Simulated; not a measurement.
A plane-wave DFT run (scalar-relativistic PAW potentials unless the input names others): input and command.

```yaml
crystal:
  lattice:
    - [4.5538603052, 0.0, 0.0]
    - [0.0, 4.5538603052, 0.0]
    - [0.0, 0.0, 3.334924309]
  atoms:
    - { symbol: Sn, position: [0.5, 0.5, 0.5] }
    - { symbol: Sn, position: [0.0, 0.0, 0.0] }
    - { symbol: O, position: [0.1919100329, 0.8080899671, 0.5] }
    - { symbol: O, position: [0.8080899671, 0.1919100329, 0.5] }
    - { symbol: O, position: [0.3080899671, 0.3080899671, 0.0] }
    - { symbol: O, position: [0.6919100329, 0.6919100329, 0.0] }
basis:
  ecutwfc: 420
kpoints:
  mp_grid: { grid: [6, 6, 8] }
hamiltonian:
  xc: pbesol
  hubbard: { sites: [{ species: O, l: f, u_eff: 30.0 }] }
scf:
  occupations: { method: gaussian, width: 0.02 }
  max_iter: 100
output:
  forces: true
  eigenvalues: true
  stress: true
```

```bash
dft run input.yaml --threads 1 --pin off --max-ram 2560MiB --backend cpu --events-out ev --progress --plain --runs-dir out
```

Problem. What will the program do with this input?

Solution. The program refuses it, because of a U on a shell that isn't there (hamiltonian.hubbard: not typed → {"sites": [{"species": "O", "l": "f", "u_eff": 30.0}]}). Without that key it is accepted.

Abridged log:
```
Error: inconsistent input (hamiltonian.hubbard.sites[].l, hamiltonian.hubbard.sites[].shell): the file of O doesn't list 4f, and it can't be added: PBE doesn't bind the shell 4f of the free atom, whose level lies at +1.15 eV. Type an atom or ion with it (hamiltonian.pseudopotentials.projection_atoms), take another file or name another shell
```